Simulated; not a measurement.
BrF$_{3}$: input, output and frames of a trajectory

Computed with DFT PBE+D3(BJ), scalar-relativistic, plane waves, PAW. The runs took a 420 eV cutoff, a shifted (0.5, 0.5, 0.5 steps) 2×2×2 mesh and Fermi–Dirac smearing (0.039 eV). The mesh is coarse. No spin polarisation.

16 atoms, starting at 1.01 times the perfect crystal's volume (space group Cmc2_1, the cell as given, not relaxed at this level); Langevin thermostat at 450 K (friction 0.05 fs⁻¹), fixed cell; 49 steps of 2 fs. The run is short and not equilibrated.

The run converged.

The run took 2.7 min on 4 threads of Arm Neoverse N1, on a shared host, peak memory 0.63 GiB.

Command:
```bash
dft run input.yaml --threads 4 --pin off --max-ram 5120MiB --backend cpu --events-out ev --progress --plain --runs-dir out
```

Input:
```yaml
crystal:
  lattice:
    - [5.332657937, 0.0, 0.0]
    - [0.0, 0.0, 6.6460068062]
    - [0.0, -7.3292692813, 0.0]
  atoms:
    - { symbol: Br, position: [0.5, 0.072, 0.1585] }
    - { symbol: Br, position: [0.0, 0.072, 0.6585] }
    - { symbol: Br, position: [0.5, 0.572, 0.8415] }
    - { symbol: Br, position: [0.0, 0.572, 0.3415] }
    - { symbol: F, position: [0.5, 0.968, 0.3823] }
    - { symbol: F, position: [1.0, 0.968, 0.8823] }
    - { symbol: F, position: [0.5, 0.468, 0.6177] }
    - { symbol: F, position: [0.0, 0.468, 0.1177] }
    - { symbol: F, position: [0.5, 0.2168, 0.9358] }
    - { symbol: F, position: [0.0, 0.2168, 0.4358] }
    - { symbol: F, position: [0.5, 0.7168, 0.0642] }
    - { symbol: F, position: [0.0, 0.7168, 0.5642] }
    - { symbol: F, position: [0.5, 0.3052, 0.2588] }
    - { symbol: F, position: [0.0, 0.3052, 0.7588] }
    - { symbol: F, position: [0.5, 0.8052, 0.7412] }
    - { symbol: F, position: [0.0, 0.8052, 0.2412] }
basis:
  ecutwfc: 420
kpoints:
  mp_grid: { grid: [2, 2, 2], shift: [0.5, 0.5, 0.5] }
hamiltonian:
  xc: pbe
  dispersion: d3bj
scf:
  occupations: { method: fermi_dirac, width: 0.0388 }
  lower_state_search: "off"
  convergence: { dr2_threshold: 1.0e-07 }
output:
  forces: true
  stress: true
md:
  timestep: 2.0
  n_steps: 49
  ensemble: nvt_langevin
  temperature: 450.0
  initial_velocities: maxwell_boltzmann
  seed: 88460
  friction: 0.05
```

Output (its end):
```
...
md step    49: t =    98.00 fs T =   360.6 K  F+E_penalty+E_count = -20814.49388224 eV  E_kin = 0.745695 eV  P_inst = 1.8516 GPa (8 SCF iters)
SCF converged after 8 iterations
Free energy (F): -20814.493882 eV
Harris-Foulkes:  -20814.493882 eV  (|F-HF|=9.66e-9)
Internal energy: -20814.493882 eV  (E = F + TS)
E sigma→0 (E₀):  -20814.493882 eV
Fermi energy:    2.208516 eV
--- Per-component energies (eV) ---
  E_band       = -817.213524
  E_kinetic    = 2974.995442
  E_local      = -9082.133385  (includes V_loc(G=0)·N_el)
  E_nonlocal   = 1160.682921
  E_hartree    = 3289.728770
  E_xc         = -1992.414527
  E_vxc        = -1614.063516  (∫ρ·V_xc dr)
  E_paw        = -11392.049336  (= ΣΔE_a)
  E_vpaw       = -836.174208  (= ΣTr[D̂ρ^β])
  E_aug_tail   = 0.024460  (compensation charges beyond the density's cutoff)
  E_ewald      = -5772.009040
  E_disp       = -1.319186  (pairwise vdW)
  E_smearing   = -0.000000  (= −TS)
  E_closure    = -0.000000  (closes the sum)
  Σ components = -20814.493882   (vs F -20814.493882, Δ=0.00e0)
--- Forces (eV/Å), atoms counted from 1 ---
  atom   1  Br     0.74637202     0.46415235     0.87177868
  atom   2  Br    -0.13401785    -1.50825207     0.90044917
  atom   3  Br    -0.22850969     0.01589906    -0.37773299
  atom   4  Br     0.41037867    -0.20439257    -0.64901621
  atom   5  F     -0.09851515    -1.15270270    -0.24563141
  atom   6  F      0.34923307     0.48589511    -0.06513419
  atom   7  F     -0.08671515     0.87300579    -0.41591322
  atom   8  F     -0.15835090    -1.11928529     0.18557063
  atom   9  F     -0.16247247    -0.02328590    -0.17600635
  atom  10  F      0.07117656     1.84525905     0.05584950
  atom  11  F     -0.07590567    -0.15945648     0.67983244
  atom  12  F     -0.33078218     0.80391110    -0.96022543
  atom  13  F     -0.16791635     0.23813733    -0.87001625
  atom  14  F     -0.05730665    -0.76452896    -0.38725430
  atom  15  F      0.16359421    -0.21965103     0.75957837
  atom  16  F     -0.24027536     0.42537783     0.69378359
  max |Σ_I F_I| component: 8.80e-5 eV/Å
--- Stress (GPa, compression-positive) ---
        1.122500      -0.120596      -0.172428
       -0.120597       2.529000       1.367365
       -0.172428       1.367364       0.983414
  P = ⅓ Tr σ = 1.5450 GPa (15.450 kbar)
--- MD trajectory: 49 steps, t = 0.0 → 98.0 fs ---
  final state: T = 360.6 K   F+E_penalty+E_count = -20814.49388224 eV   E_kin = 0.745695 eV
```

Frames along the run (Å, eV/Å; dE is the potential energy from the first frame):

```xyz
16
Lattice="5.333 0.000 0.000 0.000 0.000 6.646 0.000 -7.329 0.000" Properties=species:S:1:pos:R:3:forces:R:3 pbc="T T T" time_fs=0.00 dE_eV=0.0000 T_K=422
Br    2.666   -1.162    0.479    0.000    1.060   -1.153
Br    0.000   -4.826    0.479    0.000    1.060   -1.153
Br    2.666   -6.168    3.802    0.000   -1.060   -1.153
Br    0.000   -2.503    3.802    0.000   -1.060   -1.153
F     2.666   -2.802    6.433    0.000   -1.104   -0.572
F     5.333   -6.467    6.433    0.000   -1.104   -0.572
F     2.666   -4.527    3.110    0.000    1.104   -0.572
F     0.000   -0.863    3.110    0.000    1.104   -0.572
F     2.666   -6.859    1.441    0.000    0.745    0.329
F     0.000   -3.194    1.441    0.000    0.745    0.329
F     2.666   -0.471    4.764    0.000   -0.745    0.329
F     0.000   -4.135    4.764    0.000   -0.745    0.329
F     2.666   -1.897    2.028    0.000   -0.674    1.396
F     0.000   -5.561    2.028    0.000   -0.674    1.396
F     2.666   -5.432    5.351    0.000    0.674    1.396
F     0.000   -1.768    5.351    0.000    0.674    1.396
16
Lattice="5.333 0.000 0.000 0.000 0.000 6.646 0.000 -7.329 0.000" Properties=species:S:1:pos:R:3:forces:R:3 pbc="T T T" time_fs=8.00 dE_eV=-0.0778 T_K=609
Br    2.679   -1.173    0.485   -0.018    0.676   -1.183
Br   -0.002   -4.824    0.470   -0.095    0.479   -0.267
Br    2.656   -6.211    3.762    0.187    0.400    1.164
Br    0.012   -2.477    3.783   -0.047   -1.874    0.432
F     2.658   -2.809    6.426    0.008   -0.957   -0.355
F     5.275   -6.496    6.462    0.078   -0.606   -0.432
F     2.706   -4.535    3.122   -0.065    0.598   -0.486
F     0.031   -0.878    3.107    0.039    1.952   -0.856
F     2.704   -6.850    1.404   -0.034    0.885    0.594
F     0.021   -3.152    1.435    0.023    0.377    0.175
F     2.650   -0.528    4.736   -0.017   -0.317    0.178
F    -0.034   -4.098    4.821    0.041   -0.704    0.150
F     2.660   -1.881    2.062    0.023   -0.559    1.023
F     0.016   -5.565    2.068    0.017   -0.127    0.463
F     2.691   -5.400    5.421   -0.089   -0.687   -0.924
F     0.057   -1.757    5.387   -0.052    0.464    0.324
16
Lattice="5.333 0.000 0.000 0.000 0.000 6.646 0.000 -7.329 0.000" Properties=species:S:1:pos:R:3:forces:R:3 pbc="T T T" time_fs=16.00 dE_eV=0.0442 T_K=425
Br    2.695   -1.186    0.467   -0.070    0.005    0.271
Br   -0.017   -4.826    0.461   -0.061    0.074    0.406
Br    2.664   -6.237    3.734    0.311    1.208    1.894
Br    0.028   -2.482    3.781   -0.074   -0.200    0.475
F     2.651   -2.835    6.424    0.043   -0.593   -0.187
F     5.243   -6.521    6.488    0.109   -0.261   -0.480
F     2.731   -4.520    3.151   -0.108    0.170   -0.472
F     0.069   -0.835    3.037    0.068    0.312   -0.044
F     2.731   -6.861    1.423   -0.029    0.732    0.450
F     0.027   -3.127    1.451    0.015    0.057    0.099
F     2.664   -0.572    4.687   -0.018   -0.144    0.273
F    -0.092   -4.054    4.898    0.061   -0.775   -0.154
F     2.680   -1.898    2.116    0.036   -0.002   -0.481
F     0.058   -5.597    2.073   -0.011    0.283    0.071
F     2.709   -5.356    5.479   -0.168   -1.341   -1.703
F     0.118   -1.755    5.417   -0.104    0.477   -0.420
16
Lattice="5.333 0.000 0.000 0.000 0.000 6.646 0.000 -7.329 0.000" Properties=species:S:1:pos:R:3:forces:R:3 pbc="T T T" time_fs=22.00 dE_eV=0.1555 T_K=382
Br    2.700   -1.193    0.447   -0.044   -0.376    0.747
Br   -0.031   -4.823    0.449    0.015   -0.487    0.756
Br    2.671   -6.244    3.726    0.317    1.695    1.746
Br    0.029   -2.493    3.781    0.023    0.902    0.905
F     2.656   -2.866    6.413    0.043   -0.168   -0.030
F     5.239   -6.551    6.531    0.094    0.005   -0.568
F     2.741   -4.490    3.140   -0.122   -0.426   -0.246
F     0.090   -0.800    2.993    0.036   -0.745    0.460
F     2.758   -6.874    1.432   -0.058    0.610    0.295
F     0.030   -3.146    1.461   -0.010    0.223    0.180
F     2.665   -0.579    4.681    0.005   -0.114    0.226
F    -0.126   -4.061    4.940    0.066   -0.489   -0.496
F     2.688   -1.905    2.125    0.043    0.125   -0.931
F     0.070   -5.597    2.074   -0.022    0.437   -0.043
F     2.710   -5.375    5.478   -0.173   -1.309   -1.741
F     0.165   -1.746    5.465   -0.211    0.118   -1.261
16
Lattice="5.333 0.000 0.000 0.000 0.000 6.646 0.000 -7.329 0.000" Properties=species:S:1:pos:R:3:forces:R:3 pbc="T T T" time_fs=30.00 dE_eV=0.2797 T_K=496
Br    2.716   -1.189    0.418   -0.226   -1.202    1.098
Br   -0.045   -4.816    0.431    0.073   -0.920    0.915
Br    2.690   -6.253    3.727    0.308    1.975    0.998
Br    0.036   -2.505    3.787    0.075    1.460    1.160
F     2.614   -2.925    6.382    0.204    0.772    0.317
F     5.230   -6.584    6.559    0.098    0.310   -0.555
F     2.775   -4.455    3.097   -0.147   -1.140    0.142
F     0.094   -0.779    2.960    0.046   -1.367    0.775
F     2.775   -6.875    1.438   -0.023    0.371   -0.013
F     0.022   -3.178    1.476   -0.027    0.574    0.209
F     2.657   -0.578    4.709    0.062   -0.191    0.090
F    -0.155   -4.094    4.983    0.095   -0.107   -0.871
F     2.680   -1.905    2.125    0.075    0.235   -1.309
F     0.079   -5.555    2.065   -0.017    0.196    0.085
F     2.727   -5.459    5.420   -0.184   -0.780   -1.237
F     0.240   -1.743    5.506   -0.412   -0.187   -1.804
16
Lattice="5.333 0.000 0.000 0.000 0.000 6.646 0.000 -7.329 0.000" Properties=species:S:1:pos:R:3:forces:R:3 pbc="T T T" time_fs=38.00 dE_eV=0.3965 T_K=453
Br    2.714   -1.170    0.393   -0.304   -1.220    0.949
Br   -0.073   -4.787    0.425    0.112   -1.620    0.726
Br    2.714   -6.251    3.728    0.172    0.865   -0.427
Br    0.037   -2.517    3.802    0.074    1.939    1.007
F     2.561   -2.938    6.369    0.359    1.021    0.336
F     5.188   -6.596    6.553    0.150    0.759   -0.454
F     2.768   -4.493    3.044   -0.064   -0.807    0.278
F     0.064   -0.766    2.917    0.122   -1.749    1.044
F     2.785   -6.863    1.459   -0.007    0.150   -0.321
F    -0.007   -3.197    1.484   -0.016    0.906    0.249
F     2.677   -0.578    4.726    0.097   -0.423    0.007
F    -0.150   -4.109    4.990    0.065   -0.011   -1.073
F     2.666   -1.902    2.067    0.062    0.113   -0.919
F     0.109   -5.527    2.037   -0.056   -0.018    0.336
F     2.756   -5.553    5.348   -0.172    0.328    0.220
F     0.303   -1.755    5.522   -0.595   -0.234   -1.958
16
Lattice="5.333 0.000 0.000 0.000 0.000 6.646 0.000 -7.329 0.000" Properties=species:S:1:pos:R:3:forces:R:3 pbc="T T T" time_fs=46.00 dE_eV=0.4923 T_K=474
Br    2.716   -1.153    0.371   -0.372   -0.526    0.503
Br   -0.092   -4.773    0.420   -0.008   -1.016   -0.125
Br    2.743   -6.250    3.730   -0.026   -0.711   -1.723
Br    0.034   -2.534    3.805    0.294    2.305    0.792
F     2.506   -2.889    6.403    0.468    0.302   -0.062
F     5.159   -6.583    6.549    0.190    0.851   -0.521
F     2.752   -4.555    3.005    0.043   -0.079    0.246
F     0.078   -0.772    2.928    0.034   -1.745    1.007
F     2.779   -6.862    1.451    0.075    0.331   -0.262
F    -0.055   -3.168    1.512   -0.021    0.678    0.054
F     2.699   -0.590    4.739    0.168   -0.513   -0.199
F    -0.076   -4.118    4.968   -0.047   -0.152   -1.028
F     2.663   -1.882    1.995    0.028   -0.186   -0.005
F     0.123   -5.492    1.972    0.044   -0.578    1.555
F     2.763   -5.627    5.313   -0.125    1.363    1.663
F     0.341   -1.746    5.510   -0.743   -0.324   -1.898
16
Lattice="5.333 0.000 0.000 0.000 0.000 6.646 0.000 -7.329 0.000" Properties=species:S:1:pos:R:3:forces:R:3 pbc="T T T" time_fs=52.00 dE_eV=0.4580 T_K=576
Br    2.718   -1.130    0.354   -0.383   -0.091    0.507
Br   -0.104   -4.767    0.414    0.054   -0.287   -0.142
Br    2.765   -6.268    3.723   -0.152   -1.218   -2.001
Br    0.030   -2.544    3.811    0.441    2.466    0.419
F     2.504   -2.839    6.417    0.450   -0.254   -0.408
F     5.169   -6.549    6.545    0.126    0.558   -0.659
F     2.742   -4.603    2.985    0.108    0.297    0.217
F     0.091   -0.775    2.986   -0.065   -1.605    0.808
F     2.748   -6.823    1.438    0.163    0.270   -0.167
F    -0.076   -3.116    1.520   -0.038    0.229   -0.099
F     2.709   -0.603    4.760    0.231   -0.601   -0.312
F    -0.002   -4.116    4.952   -0.137   -0.390   -0.823
F     2.675   -1.879    1.959    0.012   -0.092    0.375
F     0.131   -5.482    1.950    0.041   -0.597    1.904
F     2.748   -5.662    5.305   -0.109    1.672    1.962
F     0.342   -1.734    5.481   -0.743   -0.355   -1.581
16
Lattice="5.333 0.000 0.000 0.000 0.000 6.646 0.000 -7.329 0.000" Properties=species:S:1:pos:R:3:forces:R:3 pbc="T T T" time_fs=60.00 dE_eV=0.2200 T_K=512
Br    2.706   -1.092    0.334   -0.216    0.009    0.378
Br   -0.099   -4.767    0.403    0.305    0.197    1.093
Br    2.791   -6.293    3.700   -0.240   -1.733   -1.020
Br    0.024   -2.548    3.818    0.432    1.860   -0.375
F     2.547   -2.794    6.392    0.341   -0.428   -0.513
F     5.196   -6.496    6.535    0.078   -0.161   -0.852
F     2.790   -4.688    2.968    0.110    1.360   -0.107
F     0.082   -0.815    3.037   -0.116   -1.087    0.515
F     2.724   -6.774    1.419    0.189    0.173   -0.146
F    -0.098   -3.077    1.521   -0.011   -0.180   -0.218
F     2.704   -0.612    4.762    0.222   -0.806   -0.234
F     0.076   -4.147    4.901   -0.213   -0.588   -0.382
F     2.702   -1.860    1.926   -0.044   -0.054    0.583
F     0.166   -5.510    1.980   -0.192    0.076    0.739
F     2.720   -5.681    5.310   -0.053    1.480    1.230
F     0.327   -1.752    5.424   -0.593   -0.117   -0.691
16
Lattice="5.333 0.000 0.000 0.000 0.000 6.646 0.000 -7.329 0.000" Properties=species:S:1:pos:R:3:forces:R:3 pbc="T T T" time_fs=68.00 dE_eV=0.0680 T_K=421
Br    2.686   -1.064    0.319    0.027   -0.396    0.109
Br   -0.084   -4.767    0.385    0.348    0.171    1.917
Br    2.811   -6.323    3.675   -0.424   -0.458    0.449
Br    0.009   -2.531    3.804    0.485    0.492   -0.491
F     2.574   -2.777    6.351    0.232   -0.101   -0.310
F     5.193   -6.478    6.526    0.157   -0.447   -0.830
F     2.840   -4.694    2.952    0.076    0.807    0.161
F     0.084   -0.856    3.067   -0.174   -0.242    0.024
F     2.752   -6.732    1.379    0.097    0.082    0.074
F    -0.136   -3.077    1.529    0.067   -0.152   -0.275
F     2.687   -0.654    4.735    0.237   -0.521   -0.319
F     0.120   -4.191    4.874   -0.297   -0.327   -0.163
F     2.727   -1.845    1.905   -0.109    0.045    0.555
F     0.157   -5.527    2.035   -0.313    0.451   -0.368
F     2.672   -5.688    5.366    0.107    0.599   -0.545
F     0.328   -1.742    5.370   -0.517   -0.004    0.012
16
Lattice="5.333 0.000 0.000 0.000 0.000 6.646 0.000 -7.329 0.000" Properties=species:S:1:pos:R:3:forces:R:3 pbc="T T T" time_fs=76.00 dE_eV=0.1032 T_K=384
Br    2.665   -1.044    0.312    0.286   -0.667    0.842
Br   -0.067   -4.777    0.378    0.187    0.138    1.785
Br    2.824   -6.349    3.671   -0.509    0.820    0.059
Br   -0.008   -2.507    3.798    0.400   -1.899   -0.139
F     2.606   -2.746    6.331    0.127   -0.186   -0.119
F     5.182   -6.501    6.515    0.238   -0.299   -0.610
F     2.871   -4.647    2.967    0.034   -0.379    0.443
F     0.097   -0.924    3.105   -0.135    1.695   -0.868
F     2.748   -6.719    1.374    0.039    0.163    0.073
F    -0.155   -3.101    1.514    0.135    0.032   -0.363
F     2.667   -0.704    4.715    0.254   -0.126   -0.296
F     0.125   -4.219    4.858   -0.350   -0.204    0.059
F     2.757   -1.816    1.957   -0.198    0.291   -0.374
F     0.135   -5.500    2.066   -0.261    0.228   -0.640
F     2.646   -5.662    5.332    0.169    0.201   -0.450
F     0.325   -1.753    5.347   -0.417    0.191    0.598
16
Lattice="5.333 0.000 0.000 0.000 0.000 6.646 0.000 -7.329 0.000" Properties=species:S:1:pos:R:3:forces:R:3 pbc="T T T" time_fs=82.00 dE_eV=0.2269 T_K=387
Br    2.641   -1.029    0.312    0.551   -0.341    1.500
Br   -0.057   -4.790    0.370    0.094   -0.004    1.744
Br    2.842   -6.356    3.666   -0.536    1.258   -0.307
Br   -0.023   -2.499    3.793    0.298   -2.605   -0.414
F     2.645   -2.704    6.337    0.014   -0.693   -0.192
F     5.190   -6.528    6.510    0.251   -0.230   -0.510
F     2.916   -4.619    2.986   -0.026   -0.749    0.410
F     0.088   -0.923    3.112   -0.123    1.918   -0.971
F     2.740   -6.716    1.381   -0.012    0.250   -0.029
F    -0.157   -3.133    1.477    0.146    0.272   -0.351
F     2.660   -0.713    4.694    0.226   -0.058   -0.150
F     0.126   -4.242    4.850   -0.367   -0.007   -0.011
F     2.760   -1.787    2.009   -0.239    0.384   -0.993
F     0.121   -5.485    2.079   -0.203    0.089   -0.763
F     2.614   -5.633    5.286    0.213    0.084   -0.051
F     0.333   -1.782    5.326   -0.286    0.432    1.088
16
Lattice="5.333 0.000 0.000 0.000 0.000 6.646 0.000 -7.329 0.000" Properties=species:S:1:pos:R:3:forces:R:3 pbc="T T T" time_fs=90.00 dE_eV=0.2336 T_K=537
Br    2.613   -1.013    0.335    0.695    0.286    1.431
Br   -0.036   -4.801    0.357   -0.061   -0.550    1.418
Br    2.849   -6.336    3.655   -0.500    0.944   -0.227
Br   -0.031   -2.497    3.782    0.360   -1.331   -0.746
F     2.660   -2.658    6.342   -0.028   -1.204   -0.272
F     5.198   -6.558    6.493    0.291   -0.072   -0.333
F     2.946   -4.622    2.989   -0.068   -0.260    0.145
F     0.059   -0.841    3.104   -0.170    0.161   -0.286
F     2.720   -6.676    1.366   -0.058    0.070   -0.073
F    -0.140   -3.207    1.436    0.115    1.103   -0.144
F     2.692   -0.723    4.620    0.121    0.089    0.231
F     0.118   -4.290    4.853   -0.339    0.526   -0.492
F     2.757   -1.763    2.034   -0.243    0.394   -1.129
F     0.115   -5.445    2.076   -0.111   -0.364   -0.645
F     2.593   -5.568    5.249    0.248   -0.221    0.101
F     0.335   -1.807    5.319   -0.254    0.428    1.020
16
Lattice="5.333 0.000 0.000 0.000 0.000 6.646 0.000 -7.329 0.000" Properties=species:S:1:pos:R:3:forces:R:3 pbc="T T T" time_fs=98.00 dE_eV=0.4301 T_K=361
Br    2.599   -1.009    0.369    0.746    0.464    0.872
Br   -0.031   -4.809    0.349   -0.134   -1.508    0.900
Br    2.838   -6.304    3.640   -0.229    0.016   -0.378
Br   -0.042   -2.508    3.769    0.410   -0.204   -0.649
F     2.673   -2.645    6.343   -0.099   -1.153   -0.246
F     5.183   -6.612    6.463    0.349    0.486   -0.065
F     2.975   -4.637    2.994   -0.087    0.873   -0.416
F     0.039   -0.773    3.089   -0.158   -1.119    0.186
F     2.743   -6.664    1.361   -0.162   -0.023   -0.176
F    -0.111   -3.253    1.393    0.071    1.845    0.056
F     2.736   -0.694    4.529   -0.076   -0.159    0.680
F     0.107   -4.317    4.883   -0.331    0.804   -0.960
F     2.733   -1.755    2.033   -0.168    0.238   -0.870
F     0.123   -5.415    2.065   -0.057   -0.765   -0.387
F     2.576   -5.505    5.191    0.164   -0.220    0.760
F     0.323   -1.842    5.321   -0.240    0.425    0.694
```